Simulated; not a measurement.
## GdGe under changes of volume

One of the cells (23.349 Å³/atom); the others are scaled copies at fixed shape and fractional positions:

```
Gd Ge
1.0
     2.14675   -5.43587    0.00000
     2.14675    5.43587    0.00000
     0.00000    0.00000    4.00180
Gd Ge
2 2
Direct
  0.85912 0.14088 0.25000
  0.14088 0.85912 0.75000
  0.58044 0.41956 0.25000
  0.41956 0.58044 0.75000
```

The cell comes from a database or a generator and needn't be the stable form of this composition.

- Program: an electronic-structure code
- Functional: PBE
- Potentials or basis: built-in PAW
- Cutoff: 420 eV (not typed: the program's choice for these potentials)
- k mesh: 7 × 7 × 7
- Occupations: fermi-dirac, width 0.05 eV
- Spin: collinear spin, ferromagnetic start
- Starting moments: [7.0, 7.0, 0.0, 0.0] μB

```tsv
volume (Å³/atom)	energy over the lowest point (meV/atom)	pressure (GPa)	moment (μB per cell)	largest force (eV/Å)
21.948	31.89	6.5	14.66	0.128
22.415	16.08	4.5	14.65	0.126
22.882	5.87	2.6	14.64	0.124
23.349	?	?	?	?
23.816	0.00	-0.4	14.62	0.116
24.283	3.35	-1.8	14.61	0.122
24.750	10.35	-2.9	14.61	0.145
```

Question: What does the run at 23.349 Å³/atom give?

Answer: Energy over the lowest point 0.69 meV/atom; pressure 1.0 GPa; moment 14.63 μB per cell; largest force 0.120 eV/Å.

Worked out: A Birch-Murnaghan fit of order 3 (a polynomial in V^(-2/3)) to the other rows has its minimum at 23.66 Å³/atom with B0 = V·E''(V) = 73 GPa and B' = 4.5 at fixed shape and positions, which overstates the stiffness. It gives 0.68 meV/atom at 23.349 Å³/atom, against the run's 0.69, and -dE/dV = 1.0 GPa, against 1.0. A straight line through the other rows of the moment, of slope -0.0191 μB per Å³/atom, gives 14.63 μB, against the run's 14.63.

Energies are extrapolated to zero smearing.

Caveats: without U or exact exchange the f levels are misplaced, which can shift volumes.

Run times: 7 timed runs behind this (PBE single point; inputs of 4 atoms) needed 18 to 23 s of wall time each (median 19 s), on 2 threads of AMD EPYC 7B13 (Zen 3). Launch command: `dft run input.yaml --threads 2 --pin off --max-ram 5120MiB --backend cpu --events-out ev --progress --plain --runs-dir out`. The hosts were shared, and the program was a development build.
